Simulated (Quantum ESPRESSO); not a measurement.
The system is SiC (Moissanite 3C).

```
CELL_PARAMETERS angstrom
0.00000 2.17900 2.17900
2.17900 0.00000 2.17900
2.17900 2.17900 0.00000
ATOMIC_POSITIONS crystal
Si 0.00000 0.00000 0.00000
C 0.75000 0.75000 0.75000
```

Base run:

| Quantity | Value |
| --- | --- |
| Program | Quantum ESPRESSO 7.5 |
| Functional | PBE |
| Potentials or basis | PseudoDojo 0.4.1 SR PBE standard |
| Cutoff | 1116 eV |
| Density cutoff | 4463 eV |
| k mesh | 10 × 10 × 10 |
| Occupations | fermi-dirac, width 0.05 eV |
| Spin | no spin polarisation |

Its results: band gap on the k mesh 1.36 eV, indirect (least direct gap 4.55 eV); pressure 3.2 GPa.

The run is repeated on the same cell with these changes: functional from PBE to LDA; potentials or basis from PseudoDojo 0.4.1 SR PBE standard to PseudoDojo 0.4.1 SR LDA standard. What comes out?

Band gap on the k mesh 1.33 eV, indirect (least direct gap 4.53 eV); pressure -5.0 GPa.

Wall-clock times with 2 atoms in the input: LDA band structure, 37 s; PBE band structure, 40 s. They ran on one thread of Intel Xeon at 2.7 GHz. This isn't a like-for-like benchmark. The hosts were shared with other jobs, which can slow a run.
